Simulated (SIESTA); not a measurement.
The system is Li3ClO.

```
Cl O Li
1.0
     3.90834    0.00000    0.00000
     0.00000    3.90834    0.00000
     0.00000    0.00000    3.90834
Cl O Li
1 1 3
Direct
  0.00000 0.00000 0.00000
  0.50000 0.50000 0.50000
  0.50000 0.50000 0.00000
  0.50000 0.00000 0.50000
  0.00000 0.50000 0.50000
```

The cell comes from a database or a generator and needn't be the stable form of this composition.

Base run:

* Program: SIESTA 5.4.2
* Functional: PBEsol
* Potentials or basis: PseudoDojo 0.4 standard (PBEsol files)
* Basis: DZP (energy shift 0.003 Ry; two zetas on semicore shells)
* Grid cutoff: 800 Ry
* Energy shift: 0.003 Ry
* k mesh: 7 × 7 × 7
* Occupations: fermi-dirac, width 0.05 eV
* Spin: no spin polarisation

Its results: band gap on the k mesh 4.78 eV, indirect (least direct gap 5.06 eV); pressure -2.2 GPa.

The run is repeated on the same cell with these changes: functional from PBEsol to LDA; potentials or basis from PseudoDojo 0.4 standard (PBEsol files) to PseudoDojo 0.4 standard (LDA files). What comes out?

Band gap on the k mesh 4.75 eV, indirect (least direct gap 4.97 eV); pressure -5.0 GPa.

Caveats: the basis of atomic orbitals isn't converged, which shifts pressures, moduli and gaps.

Wall-clock times with 5 atoms in the input: LDA band structure, 1.8 min; PBEsol band structure, 1.9 min. They ran on one thread of Arm Neoverse V1. Launch command of the longer: `siesta Li3ClO.fdf > Li3ClO.out 2>&1`. Each time covers all that its run computed. The hosts were shared with other jobs, which can slow a run.
